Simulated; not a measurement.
Doping SrHfN$_{2}$ for thermoelectric use — the program, plane waves and PAW

Space group R-3m (No. 166), 4 atoms in the cell of the first input below: a = 6.231 Å, b = 6.231 Å, c = 6.231 Å, α = 31.25°, β = 31.25°, γ = 31.25°.

The structure comes from the Materials Project database of computed cells (whether it is a measured phase wasn't checked), taken without relaxation; such computed volumes mostly lie a few per cent over measured ones, and more in layered crystals (pressure 0.3 GPa with this functional, without spin–orbit coupling). Functional: PBE.

Spin–orbit coupling is left out. Kohn–Sham gap between the band edges found on a fine mesh: 0.31 eV.

Levels at points 0.012 Å⁻¹ about the band edges give the masses:

```yaml
crystal:
  lattice:
    - [1.6783633981, 0.9690035597, 5.9220290338]
    - [-1.6783633981, 0.9690035597, 5.9220290338]
    - [0.0, -1.9380071193, 5.9220290338]
  atoms:
    - { symbol: Hf, position: [0.5, 0.5, 0.5] }
    - { symbol: "N", position: [0.232632, 0.232632, 0.232632] }
    - { symbol: "N", position: [0.767368, 0.767368, 0.767368] }
    - { symbol: Sr, position: [0.0, 0.0, 0.0] }
basis:
  ecutwfc: 420
  ecutrho_ratio: 4
kpoints:
  mp_grid: { grid: [12, 12, 12] }
hamiltonian:
  xc: pbe
scf:
  occupations: { method: gaussian, width: 0.05 }
output:
  forces: true
  stress: true
  eigenvalues: true
  eigenstates:
    kpoints:
      - [0.0, 0.0, 0.0]
      - [0.003205438, -0.003205438, 0.0]
      - [-0.003205438, 0.003205438, 0.0]
      - [0.00185066, 0.00185066, -0.003701321]
      - [-0.00185066, -0.00185066, 0.003701321]
      - [0.011310242, 0.011310242, 0.011310242]
      - [-0.011310242, -0.011310242, -0.011310242]
      - [0.003575202, -0.000957972, -0.002617229]
      - [-0.003575202, 0.000957972, 0.002617229]
      - [0.010264136, 0.005730962, 0.007997549]
      - [-0.010264136, -0.005730962, -0.007997549]
      - [0.009306164, 0.009306164, 0.00538032]
      - [-0.009306164, -0.009306164, -0.00538032]
      - [0.009449111, 0.00574779, 0.004393013]
      - [-0.009449111, -0.00574779, -0.004393013]
      - [0.0, -0.5, -0.5]
      - [0.003205438, -0.503205438, -0.5]
      - [-0.003205438, -0.496794562, -0.5]
      - [0.00185066, -0.49814934, -0.503701321]
      - [-0.00185066, -0.50185066, -0.496298679]
      - [0.011310242, -0.488689758, -0.488689758]
      - [-0.011310242, -0.511310242, -0.511310242]
      - [0.003575202, -0.500957972, -0.502617229]
      - [-0.003575202, -0.499042028, -0.497382771]
      - [0.010264136, -0.494269038, -0.492002451]
      - [-0.010264136, -0.505730962, -0.507997549]
      - [0.009306164, -0.490693836, -0.49461968]
      - [-0.009306164, -0.509306164, -0.50538032]
      - [0.009449111, -0.49425221, -0.495606987]
      - [-0.009449111, -0.50574779, -0.504393013]
    de_dk: true
    e_range: [-0.7554159748377, 0.7583126083042]
```

```bash
dft run input.yaml --threads 4 --pin off --max-ram 9216MiB --backend cpu --events-out ev --progress --plain --runs-dir out
```

Time: 5.9 s on 4 threads of Arm Neoverse V2 (shared host), peak memory 0.53 GiB.

Edges at k = (0.000, 0.000, 0.000) and (0.000, -0.500, -0.500); masses in electron masses along fixed Cartesian directions (which need not be the axes of a valley), negative for hole-like bands, for at most the three nearest levels of the same spin at these k-points, within 0.3 eV:

```json
{"edge": "valence", "band": "1", "from the edge (meV)": "0", "degeneracy": "2", "x": "-0.596", "y": "-0.596", "z": "-0.948", "111": "-0.847"}
{"edge": "valence", "band": "2", "from the edge (meV)": "0", "degeneracy": "2", "x": "-0.198", "y": "-0.198", "z": "-0.948", "111": "-0.250"}
{"edge": "valence", "band": "3", "from the edge (meV)": "198", "degeneracy": "1", "x": "-1.106", "y": "-1.106", "z": "-0.239", "111": "-0.499"}
{"edge": "conduction", "band": "1", "from the edge (meV)": "0", "degeneracy": "1", "x": "0.327", "y": "0.210", "z": "0.224", "111": "0.978"}
```

These curvatures agree with the slopes at the same points. They hold at the edge alone, and further out the bands need not be parabolic. Degenerate bands can be warped: each is named by its order in energy along a direction and has no mass tensor of its own.

The states of the whole zone with their velocity products:

```yaml
crystal:
  lattice:
    - [1.6783633981, 0.9690035597, 5.9220290338]
    - [-1.6783633981, 0.9690035597, 5.9220290338]
    - [0.0, -1.9380071193, 5.9220290338]
  atoms:
    - { symbol: Hf, position: [0.5, 0.5, 0.5] }
    - { symbol: "N", position: [0.232632, 0.232632, 0.232632] }
    - { symbol: "N", position: [0.767368, 0.767368, 0.767368] }
    - { symbol: Sr, position: [0.0, 0.0, 0.0] }
basis:
  ecutwfc: 420
  ecutrho_ratio: 4
kpoints:
  mp_grid: { grid: [12, 12, 12] }
hamiltonian:
  xc: pbe
scf:
  occupations: { method: gaussian, width: 0.05 }
output:
  forces: true
  stress: true
  eigenvalues: true
  states_by_energy: { minimum_broadening: 0.05 }
```

```bash
dft run input.yaml --threads 4 --pin off --max-ram 9216MiB --backend cpu --events-out ev --progress --plain --runs-dir out
```

Time: 6.4 min on 4 threads of Arm Neoverse V2, on a shared host, peak memory 1.9 GiB.

From that table, at a constant relaxation time τ with Fermi–Dirac weights and rigid bands:

```json
{"T (K)": "600", "doping (cm⁻³)": "n 1e20", "μ − E_F (eV)": "0.233", "σ_xx/τ (10²⁰/Ω m s)": "0.0906", "S_xx (μV/K)": "-164", "Lorenz (10⁻⁸ V²/K²)": "2.01", "ħω_p,xx (eV)": "0.666"}
{"T (K)": "600", "doping (cm⁻³)": "p 1e20", "μ − E_F (eV)": "-0.194", "σ_xx/τ (10²⁰/Ω m s)": "0.0552", "S_xx (μV/K)": "198", "Lorenz (10⁻⁸ V²/K²)": "2.16", "ħω_p,xx (eV)": "0.520"}
{"T (K)": "600", "doping (cm⁻³)": "n 1e21", "μ − E_F (eV)": "0.574", "σ_xx/τ (10²⁰/Ω m s)": "0.732", "S_xx (μV/K)": "-51", "Lorenz (10⁻⁸ V²/K²)": "2.34", "ħω_p,xx (eV)": "1.893"}
{"T (K)": "600", "doping (cm⁻³)": "p 1e21", "μ − E_F (eV)": "-0.423", "σ_xx/τ (10²⁰/Ω m s)": "0.389", "S_xx (μV/K)": "93", "Lorenz (10⁻⁸ V²/K²)": "2.65", "ħω_p,xx (eV)": "1.379"}
{"T (K)": "900", "doping (cm⁻³)": "n 1e20", "μ − E_F (eV)": "0.196", "σ_xx/τ (10²⁰/Ω m s)": "0.0886", "S_xx (μV/K)": "-204", "Lorenz (10⁻⁸ V²/K²)": "2.55", "ħω_p,xx (eV)": "0.658"}
{"T (K)": "900", "doping (cm⁻³)": "n 1e21", "μ − E_F (eV)": "0.562", "σ_xx/τ (10²⁰/Ω m s)": "0.722", "S_xx (μV/K)": "-75", "Lorenz (10⁻⁸ V²/K²)": "2.25", "ħω_p,xx (eV)": "1.880"}
{"T (K)": "900", "doping (cm⁻³)": "p 1e21", "μ − E_F (eV)": "-0.387", "σ_xx/τ (10²⁰/Ω m s)": "0.366", "S_xx (μV/K)": "141", "Lorenz (10⁻⁸ V²/K²)": "2.60", "ħω_p,xx (eV)": "1.338"}
```

5 rows with a Lorenz number over 3 are left out: with so small an uncorrected gap, carriers of both signs are excited across it there.

Problem. Which of the dopings listed at 600 K has the largest power factor S²σ/τ along x?

Solution. n 1e20: 2.4, p 1e20: 2.2, n 1e21: 1.9, p 1e21: 3.4 (10¹¹ W/m K² s), so p 1e21 cm⁻³, if τ is the same for all. Along z the largest is 2.9, for p 1e21 cm⁻³, as the crystal conducts unlike along its axes.

Caveats: melting, decomposition and changes of phase at these temperatures weren't checked; no scattering is computed, and the gap isn't corrected; no spin-orbit coupling, which matters for these elements.
